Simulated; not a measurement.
## TaAs2

Method: PBE, scalar-relativistic; no spin polarisation; PAW, 420 eV, Γ-centred 10×10×4 mesh, 0.05 eV Gaussian smearing. The datasets are the program's generated set soft_2.

```
CELL_PARAMETERS angstrom
4.71825 -1.70961 0.00685
4.71825 1.70961 0.00685
-3.89321 0.00000 6.80219
ATOMIC_POSITIONS crystal
As 0.14041 0.14041 0.52760
As 0.85959 0.85959 0.47240
As 0.59455 0.59455 0.89266
As 0.40545 0.40545 0.10734
Ta 0.84310 0.84310 0.80459
Ta 0.15690 0.15690 0.19541
```

The chain of runs began from a structure of the Materials Project database, expanded in volume; all values here are this work's own. Such entries can be computed or ordered models and not known phases.

The run above is the reference. The same cell was run again with other input settings; several of them aren't fit for production, so the rows show the settings' effect and aren't properties of the material.

| keys changed | outcome | ΔE (meV/atom) | P (GPa) | gap on the mesh (eV) | cell moment (μB) | largest force component (eV/Å) | SCF iterations | rough core-seconds | new warnings |
| --- | --- | --- | --- | --- | --- | --- | --- | --- | --- |
| none (reference) | converged | 0.0 | 0.0 | metal | – | 0.001 | – | – | – |
| kpoints.mp_grid.grid: [10, 10, 4] → [5, 5, 2] | converged | 1.6 | 0.0 | 0.09 | – | 0.067 | 7 | 4 | – |
| basis.ecutwfc: 420 → "700 eV"; basis.xc_grid: 1 | converged | -0.9 | 0.0 | metal | – | 0.001 | 8 | 90 | – |
| kpoints.mp_grid.shift: [0.5, 0.5, 0.5] | converged | 0.2 | 0.0 | metal | – | 0.015 | 8 | 40 | – |
| hamiltonian.xc: "pbe" → "r2scan"; scf.mixing.preconditioner: "resta" | converged | – | -2.3 | metal | – | 0.156 | 9 | 70 | cutoff below recommended |
| scf.initial_density.chi_scale: 0.1 | converged | 0.0 | 0.0 | metal | – | 0.001 | 10 | 30 | – |

ΔE is the energy with the smearing extrapolated to zero. It is left out where the change alters the Hamiltonian or the spin treatment. The varied runs start from atomic densities (corrected by the program's trained start where that serves), with the default search for lower states unless a row changes it.

Problem. What happens with these changes: scf.lower_state_search: "light"; basis.ecutwfc: 420 → "25.7 Ry"?

Solution. outcome converged, ΔE (meV/atom) 4.3, P (GPa) 0.0, gap on the mesh (eV) metal, largest force component (eV/Å) 0.001, SCF iterations 8, rough core-seconds 21, new warnings cutoff below recommended.

Problem. What happens with these changes: scf.eigensolver.kind: "davidson"; basis.precision: "f64"; hamiltonian.xc: "pbe" → "rpbe"?

Solution. outcome converged, P (GPa) 2.5, gap on the mesh (eV) metal, largest force component (eV/Å) 0.039, SCF iterations 8, rough core-seconds 40.

Changing scf.initial_density.chi_scale only steers the path to self-consistency, so the energy stays within 0.5 meV/atom.

2 further runs (cut off, refused for memory, with changed atoms or starts, or in doubt) are left out.

Of the reference: No spin–orbit coupling, a notable omission for heavy elements.

Hardware used for the timed runs behind this: 4 threads of Arm Neoverse V2. The hosts were shared, and the program was a development build.
